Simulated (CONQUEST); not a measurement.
GaN:

```xyz
4
Lattice="3.1869 0.0000 0.0000 0.0000 3.1869 0.0000 0.0000 0.0000 4.5070" Properties=species:S:1:pos:R:3 pbc="T T T"
Ga    0.0000    0.0000    0.0000
Ga    1.5935    1.5935    2.2535
N     0.0000    1.5935    3.3803
N     1.5935    0.0000    1.1268
```

The cell is a database's computed one.

- Program: CONQUEST 1.3
- Task: single point
- Functional: PBE
- Potentials or basis: PseudoDojo NC PBE, DZ, grid cutoff 150 Ha
- k mesh: 8 × 8 × 6
- Occupations: fermi-dirac, width 0.05 eV
- Spin: no spin polarisation

On this cell: pressure 9.8 GPa; largest force zero by symmetry; band gap on the k mesh 1.81 eV.

The same run follows on a disturbed copy (atoms moved at random, drawn with an rms of 0.05 Å):

```xyz
4
Lattice="3.1869 0.0000 0.0000 0.0000 3.1869 0.0000 0.0000 0.0000 4.5070" Properties=species:S:1:pos:R:3 pbc="T T T"
Ga    1.5841    1.6064    2.2642
Ga    3.1776    0.0129    0.0107
N     0.0063    1.5844    3.3593
N     1.5998    3.1779    1.1058
```

Task: What does the disturbed cell give?

Result: The energy moves by +6.2 meV/atom; pressure 10.0 GPa; largest force 0.593 eV/Å; band gap on the k mesh 1.72 eV.

Forces on the atoms (eV/Å):
```
Ga   0.260 -0.281 -0.453
Ga   0.260 -0.281 -0.453
N   -0.246  0.254  0.452
N   -0.246  0.254  0.452
```

The forces don't sum to zero, so they hold noise of the program's grid.

Caveats: the atomic basis is small; the box holds several primitive cells, so bands are folded and the points are those of the box's own zone; the basis of atomic orbitals isn't converged, which shifts pressures, moduli and gaps; the run breaks the cell's symmetry a little (some runs).

Cost: two timed runs behind this (PBE single point) needed 2.2 min of wall time each, on one thread of Intel Xeon Platinum 8259CL (Skylake/Cascade Lake). Launch command: `OMP_NUM_THREADS=1 Conquest`. The hosts were shared, so the times are rough.
